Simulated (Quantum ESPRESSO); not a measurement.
Input of a Quantum ESPRESSO 7.5 run:

pw.in

```
&CONTROL
  calculation = 'scf'
  prefix = 'pwscf'
  outdir = './tmp'
  pseudo_dir = './pseudo'
  tprnfor = .true.
  tstress = .true.
  disk_io = 'low'
/
&SYSTEM
  ibrav = 0
  nat = 2
  ntyp = 2
  ecutwfc = 55
  ecutrho = 440
  nbnd = 28
  input_dft = 'pbesol'
  occupations = 'smearing'
  smearing = 'fd'
  degauss = 0.00367493
  nspin = 2
  starting_magnetization(1) = 0.25
  starting_magnetization(2) = 0
/
&ELECTRONS
  conv_thr = 4d-10
  electron_maxstep = 120
  mixing_beta = 0.3
/
ATOMIC_SPECIES
Dy   162.5000 Dy.paw.z_20.atompaw.wentzcovitch.v1.2.upf
Sb   121.7600 sb_pbe_v1.4.uspp.F.UPF
CELL_PARAMETERS angstrom
   0.0000000000    3.0765000000    3.0765000000
   3.0765000000    0.0000000000    3.0765000000
   3.0765000000    3.0765000000    0.0000000000
ATOMIC_POSITIONS crystal
Dy     0.0000000000    0.0000000000    0.0000000000
Sb     0.5000000000    0.5000000000    0.5000000000
K_POINTS automatic
8 8 8 0 0 0
```

Contents of bands.in:

```
&CONTROL
  calculation = 'bands'
  prefix = 'pwscf'
  outdir = './tmp'
  pseudo_dir = './pseudo'
  disk_io = 'low'
  verbosity = 'high'
/
&SYSTEM
  ibrav = 0
  nat = 2
  ntyp = 2
  ecutwfc = 55
  ecutrho = 440
  nbnd = 28
  input_dft = 'pbesol'
  occupations = 'smearing'
  smearing = 'fd'
  degauss = 0.00367493
  nspin = 2
  starting_magnetization(1) = 0.25
  starting_magnetization(2) = 0
/
&ELECTRONS
  conv_thr = 1d-08
  electron_maxstep = 120
  mixing_beta = 0.3
  diago_full_acc = .true.
  startingwfc = 'random'
/
ATOMIC_SPECIES
Dy   162.5000 Dy.paw.z_20.atompaw.wentzcovitch.v1.2.upf
Sb   121.7600 sb_pbe_v1.4.uspp.F.UPF
CELL_PARAMETERS angstrom
   0.0000000000    3.0765000000    3.0765000000
   3.0765000000    0.0000000000    3.0765000000
   3.0765000000    3.0765000000    0.0000000000
ATOMIC_POSITIONS crystal
Dy     0.0000000000    0.0000000000    0.0000000000
Sb     0.5000000000    0.5000000000    0.5000000000
K_POINTS crystal
60
 0.0000000000  0.0000000000  0.0000000000 1
 0.0625000000  0.0000000000  0.0625000000 1
 0.1250000000  0.0000000000  0.1250000000 1
 0.1875000000  0.0000000000  0.1875000000 1
 0.2500000000  0.0000000000  0.2500000000 1
 0.3125000000  0.0000000000  0.3125000000 1
 0.3750000000  0.0000000000  0.3750000000 1
 0.4375000000  0.0000000000  0.4375000000 1
 0.5000000000  0.0000000000  0.5000000000 1
 0.5000000000  0.0625000000  0.5625000000 1
 0.5000000000  0.1250000000  0.6250000000 1
 0.5000000000  0.1875000000  0.6875000000 1
 0.5000000000  0.2500000000  0.7500000000 1
 0.4375000000  0.3125000000  0.7500000000 1
 0.3750000000  0.3750000000  0.7500000000 1
 0.3375000000  0.3375000000  0.6750000000 1
 0.3000000000  0.3000000000  0.6000000000 1
 0.2625000000  0.2625000000  0.5250000000 1
 0.2250000000  0.2250000000  0.4500000000 1
 0.1875000000  0.1875000000  0.3750000000 1
 0.1500000000  0.1500000000  0.3000000000 1
 0.1125000000  0.1125000000  0.2250000000 1
 0.0750000000  0.0750000000  0.1500000000 1
 0.0375000000  0.0375000000  0.0750000000 1
 0.0000000000  0.0000000000  0.0000000000 1
 0.0625000000  0.0625000000  0.0625000000 1
 0.1250000000  0.1250000000  0.1250000000 1
 0.1875000000  0.1875000000  0.1875000000 1
 0.2500000000  0.2500000000  0.2500000000 1
 0.3125000000  0.3125000000  0.3125000000 1
 0.3750000000  0.3750000000  0.3750000000 1
 0.4375000000  0.4375000000  0.4375000000 1
 0.5000000000  0.5000000000  0.5000000000 1
 0.5250000000  0.4500000000  0.5250000000 1
 0.5500000000  0.4000000000  0.5500000000 1
 0.5750000000  0.3500000000  0.5750000000 1
 0.6000000000  0.3000000000  0.6000000000 1
 0.6250000000  0.2500000000  0.6250000000 1
 0.5833333333  0.2500000000  0.6666666667 1
 0.5416666667  0.2500000000  0.7083333333 1
 0.5000000000  0.2500000000  0.7500000000 1
 0.5000000000  0.2857142857  0.7142857143 1
 0.5000000000  0.3214285714  0.6785714286 1
 0.5000000000  0.3571428571  0.6428571429 1
 0.5000000000  0.3928571429  0.6071428571 1
 0.5000000000  0.4285714286  0.5714285714 1
 0.5000000000  0.4642857143  0.5357142857 1
 0.5000000000  0.5000000000  0.5000000000 1
 0.4821428571  0.4821428571  0.5357142857 1
 0.4642857143  0.4642857143  0.5714285714 1
 0.4464285714  0.4464285714  0.6071428571 1
 0.4285714286  0.4285714286  0.6428571429 1
 0.4107142857  0.4107142857  0.6785714286 1
 0.3928571429  0.3928571429  0.7142857143 1
 0.3750000000  0.3750000000  0.7500000000 1
 0.6250000000  0.2500000000  0.6250000000 1
 0.5937500000  0.1875000000  0.5937500000 1
 0.5625000000  0.1250000000  0.5625000000 1
 0.5312500000  0.0625000000  0.5312500000 1
 0.5000000000  0.0000000000  0.5000000000 1
```

Potentials or basis: SSSP 1.3 efficiency PBE.

The run is started by

```sh
$ OMP_NUM_THREADS=1 mpirun -n 2 pw.x -nk 2 -in pw.in > pw.out
$ OMP_NUM_THREADS=1 mpirun -n 2 pw.x -nk 2 -in bands.in > bands.out
```

Task: What does it give for the net moment?

Result: 4.88 μB per cell.

Task: What does it give for the site moments?

Result: Dy +4.78; Sb +0.01 μB.

Task: Estimate the band gap on the k mesh.

Result: None (metal or under the smearing width).

Task: Estimate the pressure.

Result: -0.4 GPa.

Levels at the corners of the path, in eV from the Fermi level:
Spin up:
```
point  band 16  band 17  band 18  band 19  band 20  band 21  band 22  band 23  band 24  band 25
    Γ    -3.45    -2.80     1.28     1.28     1.28     1.56     1.56     1.56     2.28     2.28
    X    -3.38    -2.76    -2.50    -0.23    -0.23    -0.12     3.05     3.23     4.46     4.46
    W    -3.36    -2.76    -2.04    -2.04    -1.96     2.95     2.95     3.22     4.46     4.91
    K    -3.38    -2.76    -2.37    -2.30    -0.94     1.46     3.94     4.10     4.42     4.79
    Γ    -3.45    -2.80     1.28     1.28     1.28     1.56     1.56     1.56     2.28     2.28
    L    -3.37    -3.36    -2.77    -1.50    -1.50     3.66     3.66     3.79     3.89     6.78
    U    -3.38    -2.76    -2.37    -2.30    -0.94     1.46     3.94     4.10     4.42     4.79
    W    -3.36    -2.76    -2.04    -2.04    -1.96     2.95     2.95     3.22     4.46     4.91
    L    -3.37    -3.36    -2.77    -1.50    -1.50     3.66     3.66     3.79     3.89     6.78
    K    -3.38    -2.76    -2.37    -2.30    -0.94     1.46     3.94     4.10     4.42     4.79
    U    -3.38    -2.76    -2.37    -2.30    -0.94     1.46     3.94     4.10     4.42     4.79
    X    -3.38    -2.76    -2.50    -0.23    -0.23    -0.12     3.05     3.23     4.46     4.46
```
Spin down:
```
point  band 11  band 12  band 13  band 14  band 15  band 16  band 17  band 18  band 19  band 20
    Γ    -0.40    -0.40    -0.40    -0.31     0.61     0.61     0.61     1.71     1.71     1.71
    X    -2.32    -0.61    -0.61    -0.23    -0.01     0.14     0.18     0.18     0.53     0.88
    W    -1.92    -1.89    -1.89    -0.23    -0.02    -0.02     0.02     0.53     0.53     0.65
    K    -2.29    -2.13    -0.94    -0.23    -0.02    -0.02     0.05     0.51     0.53     0.68
    Γ    -0.40    -0.40    -0.40    -0.31     0.61     0.61     0.61     1.71     1.71     1.71
    L    -3.91    -1.32    -1.32    -0.26    -0.02     0.01     0.01     0.53     0.53     0.61
    U    -2.29    -2.13    -0.94    -0.23    -0.02    -0.02     0.05     0.51     0.53     0.68
    W    -1.92    -1.89    -1.89    -0.23    -0.02    -0.02     0.02     0.53     0.53     0.65
    L    -3.91    -1.32    -1.32    -0.26    -0.02     0.01     0.01     0.53     0.53     0.61
    K    -2.29    -2.13    -0.94    -0.23    -0.02    -0.02     0.05     0.51     0.53     0.68
    U    -2.29    -2.13    -0.94    -0.23    -0.02    -0.02     0.05     0.51     0.53     0.68
    X    -2.32    -0.61    -0.61    -0.23    -0.01     0.14     0.18     0.18     0.53     0.88
```

Caveat: the potentials were made for another functional, which shifts forces and pressure; the magnetic or orbital state may not be the lowest; spin-orbit coupling is left out, which moves the levels of the heavy elements; without U or exact exchange the f levels are misplaced, which can close gaps and shift moments and volumes. The state reached can hang on the start; a lower one may exist.

The PBEsol band structure behind this (2 atoms in its input) took 3.5 min of wall time on 2 MPI ranks of Arm Neoverse V2. The host was shared with other jobs, which can slow a run.
